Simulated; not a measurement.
## Cs₃H₅Pt, one structure, two calculations

Cell: a computed structure from the Materials Project (it need not be an observed phase), taken as it stands.

Space group P4/mbm (No. 127); a = 8.1638, c = 6.2468 Å.

```
site  Wyckoff  site symmetry       x       y       z
 Cs1       2a          4/m..  0.5000  0.5000  0.0000
 Cs3       4h           m.2m  0.1845  0.6845  0.5000
  H7       2b          4/m..  0.5000  0.5000  0.5000
  H9       8k            ..m  0.6021  0.1021  0.8150
  Pt       2d           m.mm  0.5000  0.0000  0.0000
```

One atom of each set is listed.

First run. Computed with an electronic-structure code: DFT, PBE, plane waves and PAW, scalar-relativistic, 420 eV cutoff, Γ-centred 4×4×6 k-points, Fermi–Dirac smearing 0.05 eV.

| site | V_zz (10²¹ V/m²) | η |
| --- | --- | --- |
| Cs1 | -2.45 | 0.00 |
| Cs3 | -3.88 | 0.55 |
| H7 | -0.028 | 0.00 |
| H9 | 1.28 | 0.04 |
| Pt | 63.7 | 0.06 |

Second run. The same atoms and settings, except that the functional is r2SCAN and the cutoff is 500 eV.

Question: Given the first result, estimate the second.

Answer: 

```json
{"site": "Cs1", "V_zz": "-2.85", "η": "0.00", "change of V_zz": "-0.40"}
{"site": "Cs3", "V_zz": "-4.07", "η": "0.48", "change of V_zz": "-0.19"}
{"site": "H7", "V_zz": "-0.029", "η": "0.00", "change of V_zz": "0.00"}
{"site": "H9", "V_zz": "1.28", "η": "0.04", "change of V_zz": "0.00"}
{"site": "Pt", "V_zz": "70.6", "η": "0.06", "change of V_zz": "+6.92"}
```

The largest change of V_zz is on Pt, from 63.7 to 70.6. In per cent, |V_zz| changes by +5 to +16 on Cs, 0 on H, +11 on Pt (all sites that start above 0.5).

Spin–orbit coupling is left out, which by the program's warning shifts gradients at and beside heavy atoms such as Pt by some per cent, and by up to a factor of two.
For the second run: With these PAW files V_zz is typically within 2 to 3 % of all-electron values, but misses above 10 % occur on Pt.

Time and hardware: of two timed runs behind this (inputs of 18 atoms), the shorter took 66 s of wall time and the longer 2 min, on one thread of Arm Neoverse V2. Launch command: `dft run input.yaml --threads 1 --pin off --max-ram 2560MiB --backend cpu --events-out ev --progress --plain --runs-dir out`. The hosts were shared, and the program was a development build.
